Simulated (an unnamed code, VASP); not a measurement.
# TiNi: VASP beside the unnamed code

Contents of INCAR:

```
SYSTEM = TiNi
ALGO = Normal ; EDIFF = 1E-7
EDIFFG = -0.005 ; ENCUT = 600
GGA = PE ; IBRION = 2
ISIF = 3 ; ISMEAR = 0
IVDW = 12 ; LASPH = .TRUE.
LCHARG = .FALSE. ; LREAL = .FALSE.
LWAVE = .FALSE. ; NELM = 100
NSW = 70 ; PREC = Accurate
SIGMA = 0.1
```

The input KPOINTS:

```
k-points
0
G
  14 14 14
  0 0 0
```

POSCAR

```
TiNi
1.0
    3.0112878937      0.0000000000      0.0000000000
    0.0000000000      3.0112878937      0.0000000000
    0.0000000000      0.0000000000      3.0112878937
Ti Ni
1 1
Direct
    0.5000000000      0.5000000000      0.5000000000
    0.0000000000      0.0000000000      0.0000000000
```

Input for the unnamed code:

```yaml
crystal:
  lattice:
    - [3.0112878937, 0.0, 0.0]
    - [0.0, 3.0112878937, 0.0]
    - [0.0, 0.0, 3.0112878937]
  atoms:
    - { symbol: Ti, position: [0.5, 0.5, 0.5] }
    - { symbol: Ni, position: [0.0, 0.0, 0.0] }
basis:
  ecutwfc: 420
kpoints:
  mp_grid: { grid: [14, 14, 14] }
hamiltonian:
  xc: pbe
  dispersion: d3bj
scf:
  occupations: { method: gaussian, width: 0.1 }
output:
  forces: true
  stress: true
  eigenvalues: true
  write_density: true
  write_potential: true
  elf: true
  volumetric_format: npy
relax:
  adjacent_minimum: "off"
  f_tol: 0.005
  max_steps: 50
  cell: { stress_tol: 0.05 }
```

Alike in both runs: task relaxation of cell and atoms; functional PBE; dispersion D3(BJ); k mesh 14 × 14 × 14; occupations gaussian, width 0.1 eV; no spin polarisation.

|  | VASP | unnamed code |
| --- | --- | --- |
| version | VASP 6.6.1 | unnamed code |
| potentials or method | VASP PAW PBE potentials, release 64 (Ti_sv, Ni) | scalar-relativistic, plane waves, PAW |
| plane-wave cutoff (eV) | 600 | 420 |
| valence electrons in the cell | 22 | 30 |

|  | VASP | unnamed code | unnamed code less VASP |
| --- | --- | --- | --- |
| gap on the k mesh at the Fermi level, each at its own relaxed structure (eV) | none | none | - |
| relaxed volume (Å³/atom) | 13.08 | 13.10 | +0.022 |
| relaxed cell length with the largest relative difference (Å) | 2.968 | 2.970 | +0.0017 |
| energy change over the relaxation (meV/atom) | -13 | -12 | +1.2 |

A gap of «none» marks a metal or a gap that the smearing closes. The two sets of potentials don't hold the same shells in valence.

Caveats: pairwise dispersion overbinds metals, which lowers pressure and volume. Spin polarisation is off, so any magnetic state and its effect on volume and gap are missing.

Cost of the runs:

- unnamed code: 16 s of wall time on 1 thread of an AMD EPYC 7R43 (Zen 3), started by `dft run input.yaml --threads 1 --pin off --max-ram 2560MiB --backend cpu --events-out ev --progress --plain --runs-dir out`.

Each run was timed once on a shared host, so it is rough. The unnamed code's time covers its whole relaxation, of 4 steps. The unnamed code was a development build. These times show the scale of the cost.
